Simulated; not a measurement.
# CuRhO2: equation of state

The task here is to estimate one member of a computed series from the others.

Computed with an electronic-structure code (DFT PBEsol, scalar-relativistic, unless a step's input says otherwise).

2 further runs of the same task are left out: 2 that didn't finish.

### The system as given

Symmetry: R-3m, No. 166, trigonal system. The conventional cell has a = 3.075 Å, b = 3.075 Å, c = 17.165 Å, α = 90.00°, β = 90.00°, γ = 120.00°. Around Cu (site symmetry -3m) lie 2 O at 1.91 Å. Rh (site symmetry -3m) has 6 O at 2.02 Å in its first shell of neighbours. O (site symmetry 3m) has 1 Cu at 1.91 Å and 3 Rh at 2.02 Å in its first shell of neighbours.

Structure file:

```
CELL_PARAMETERS angstrom
1.53750 0.88768 5.72167
-1.53750 0.88768 5.72167
0.00000 -1.77535 5.72167
ATOMIC_POSITIONS crystal
Cu 0.00000 0.00000 0.00000
Rh 0.50000 0.50000 0.50000
O 0.11100 0.11100 0.11100
O 0.88900 0.88900 0.88900
```

Atoms are numbered in the order of the input: Cu1, Rh2, O3, O4.

Set-up of the first run:

Input file input.yaml:

```yaml
crystal:
  lattice:
    - [1.516720828, 0.8756791783, 5.6443406557]
    - [-1.516720828, 0.8756791783, 5.6443406557]
    - [0.0, -1.7513583566, 5.6443406557]
  atoms:
    - { symbol: Cu, position: [0.0, 0.0, 0.0] }
    - { symbol: Rh, position: [0.5, 0.5, 0.5] }
    - { symbol: O, position: [0.111, 0.111, 0.111] }
    - { symbol: O, position: [0.889, 0.889, 0.889] }
kpoints:
  mp_grid: { grid: [14, 14, 14] }
  band_path:
    path:
      - [0.0, 0.0, 0.0]
      - [0.5, 0.5, 0.5]
      - [0.8172871277, 0.1827128723, 0.5]
      - [0.5, -0.1827128723, 0.1827128723]
      - [0.5, 0.0, 0.0]
      - [0.0, 0.0, 0.0]
      - [0.3413564362, -0.3413564362, 0.0]
      - [0.6586435639, 0.0, 0.3413564361]
      - [0.5, 0.0, 0.5]
    npoints: 5
scf:
  occupations: { method: fermi_dirac, width: 0.05 }
hamiltonian:
  xc: pbesol
  pseudopotentials: { kind: all_electron, lapw: { basis_error: 0.001 } }
output:
  forces: true
  stress: true
  eigenvalues: true
```

Command:

```
$ dft run input.yaml --threads 1 --pin off --max-ram 4096MiB --backend cpu --events-out ev --progress --plain --runs-dir out
```

Among the steps run: Volume × 0.96, LAPW; Volume × 0.96, PAW; Volume × 0.99, LAPW; Volume × 0.99, PAW; Volume × 1.02, LAPW; Volume × 1.02, PAW; Volume × 1.02, crystal datasets; Volume × 1.06, LAPW; Volume × 1.06, PAW; Volume × 1.06, crystal datasets.

One of the session's tables, all rows but one given; the rest of the session is left out.

It belongs to the step «The equation of state». 

| method | volume (Å³/atom) | F above the lowest (meV/atom) | gap on the k mesh (eV) | largest force (eV/Å) |
| --- | --- | --- | --- | --- |
| LAPW | 11.245 | 8.2 | 0.75 | 1.649 |
| LAPW | 11.596 | 0.0 | 0.70 | 1.390 |
| LAPW | 11.948 | 5.3 | 0.65 | 1.159 |
| LAPW | 12.416 | 29.7 | 0.60 | 0.892 |
| PAW | 11.245 | 8.2 | 0.75 | 1.651 |
| PAW | 11.596 | 0.0 | 0.70 | 1.391 |
| PAW | 11.948 | ? | ? | ? |
| PAW | 12.416 | 29.8 | 0.60 | 0.893 |
| crystal datasets | 11.948 | – | 0.65 | 1.159 |
| crystal datasets | 12.416 | – | 0.60 | 0.892 |

Estimate the missing values for PAW, 11.948.

The run gave: F above the lowest (meV/atom): 5.3; gap on the k mesh (eV): 0.66; largest force (eV/Å): 1.160.

To keep in mind: Warnings in the runs' records: gradients without spin orbit, crystal datasets made.

Cost: 10 timed runs behind this (inputs of 4 atoms) took 23 s to 6.5 min of wall time each (median 1.9 min), on one thread of Arm Neoverse V1. The hosts were shared, so the times are rough. The program was a development build.
